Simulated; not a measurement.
# ZrO2: the effect of functional

ZrO2:

```
Zr O
1.0
     0.00000    2.51068    2.51068
     2.51068    0.00000    2.51068
     2.51068    2.51068    0.00000
Zr O
1 2
Direct
  0.00000 0.00000 0.00000
  0.75000 0.75000 0.75000
  0.25000 0.25000 0.25000
```

Measurements of this composition are mostly on another form, of space group No. 14.

The cell isn't the ideal one: volume scaled by 0.96.

Alike in all runs:

* Program: an electronic-structure code
* Task: single point
* Potentials or basis: all-electron LAPW, scalar-relativistic
* Basis error allowed: 0.002 eV/atom
* k mesh: 9 × 9 × 9
* Occupations: fermi-dirac, width 0.05 eV
* Spin: no spin polarisation

```tsv
functional	cutoff	gap on the mesh (eV)	pressure (GPa)
LDA	297 eV (chosen from the basis error)	3.41	0.9
PBEsol	298 eV (chosen from the basis error)	3.45	6.8
r2SCAN	298 eV (chosen from the basis error)	?	?
```

What does the run with functional r2SCAN give?

gap on the mesh 4.06 eV; pressure 11.1 GPa.

Caveats: an odd mesh through Γ misses points on the zone boundary, where band edges often lie.

Wall times with 3 atoms in the input: PBEsol single point, 7.4 s; r2SCAN single point, 9 s; LDA single point, 9.3 s. They ran on 2 threads of Intel Xeon Platinum 8375C (Ice Lake). Each time covers all that its run computed. The hosts were shared, so the times are rough. The program was a development build.
